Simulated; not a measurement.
**Pressure coefficients of BeS**

```
Be S
1.0
     0.00000    2.43515    2.43515
     2.43515    0.00000    2.43515
     2.43515    2.43515    0.00000
Be S
1 1
Direct
  0.00000 0.00000 0.00000
  0.25000 0.25000 0.25000
```

The cell is the one relaxed in the Materials Project (mp-422), not relaxed further here; entries there can be hypothetical.

These are results of an electronic-structure code, DFT, r2SCAN, all-electron LAPW, scalar-relativistic, not measurements.

Settings: a Γ-centred 8×8×8 k mesh, Fermi–Dirac smearing of 0.03 eV, basis error target 0.5 meV/atom, no spin polarisation.

The cell is scaled evenly with fractional coordinates held. Semilocal gaps are too small, but their slopes carry over better.

```
V/V(cell)  P (GPa)  gap on the k mesh (eV)
   0.9800     1.98                   3.546
   1.0000    -0.06                   3.591
   1.0200    -1.91                   3.633
   1.0600    -5.13                   3.710
```

Problem. From the rows at 0.9800 and 1.0200, what is the bulk modulus at the cell's volume?

Solution. B = −ΔP/Δln V = −[(-1.91) − (1.98)]/0.04001 = 97.2 GPa.

Problem. What are the gap's volume deformation potential and pressure coefficient?

Solution. dEg/dln V = (3.633 − 3.546)/0.04001 = 2.17 eV, and dEg/dP = −(dEg/dln V)/B = -22 meV/GPa: pressure narrows the gap.

Problem. Predict the row at V/V(cell) = 0.9405. How far is a linear estimate of P off?

Solution. P = 6.62 GPa, gap 3.448 eV. The linear estimate P(cell) − B ln(V/V(cell)) = 5.90 GPa misses by 0.72 GPa, since the modulus grows under compression.

Cost: 5 timed runs behind this (inputs of 2 atoms) needed 7 to 9.3 s of wall time each (median 7.3 s), on one thread (processor not recorded). The program was a development build.
